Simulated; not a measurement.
# KCuO2: reading a single point

```xyz
8
Lattice="2.1817 5.8340 0.0000 2.1817 -5.8340 0.0000 0.0000 0.0000 -5.4027" Properties=species:S:1:pos:R:3 pbc="T T T"
Cu    2.1817   -5.7652   -4.0520
Cu    2.1817    5.7652   -1.3507
K     2.1817   -2.3278   -4.0520
K     2.1817    2.3278   -1.3507
O     2.1817   -4.6101    0.0000
O     2.1817    4.6101   -2.7013
O     2.1817    4.6101    0.0000
O     2.1817   -4.6101   -2.7013
```

Single point with r2SCAN, with U_eff = 6.28 eV on Cu d (atomic projectors), no spin polarisation. Cutoff 500 eV, PAW datasets, 8×8×6 Γ-centred k mesh, fermi-dirac filling (width 0.133 eV).

**Question.** What does the stress say?

**Answer.** The pressure is 0.5 GPa (compression positive), so with the atoms held at these fractions the cell is close to zero pressure; the forces are large, so a full relaxation may end otherwise. The principal stresses -0.2, 0.5, 1.1 GPa differ, so its shape would change too.

**Question.** Is there a gap, and of what kind?

**Answer.** The gap is 1.36 eV, indirect (the least direct gap found is 1.72 eV). A semilocal functional usually gives too small a gap.

**Question.** Describe some of the short contacts.

**Answer.** Cu–O at 1.78 Å: least valence density 1.03 e/Å³ and ELF 0.31 there. K–O at 2.65 Å: least valence density 0.13 e/Å³ and ELF 0.04 there, a closed-shell (ionic or weak) contact. These are pseudo-fields; inside the PAW spheres they differ from the all-electron ones.

**Question.** How is the charge shared?

**Answer.** Bader charges in e: K +0.86, Cu +1.15, O -1.00. In the mean Cu gives up most and O takes most.

**Question.** Which orbitals make up the band edges?

**Answer.** Within 0.7 eV of the edges, the states project mainly on O p (86 %) below the gap and on O p (60 %) and Cu d (33 %) above it.

Origin: a database entry at a rescaled volume. Caveats: atoms or cell far from equilibrium.

Cost: the run behind this (8 atoms in its input) needed 1.9 min of wall time on one thread (processor not recorded). The program was a development build.
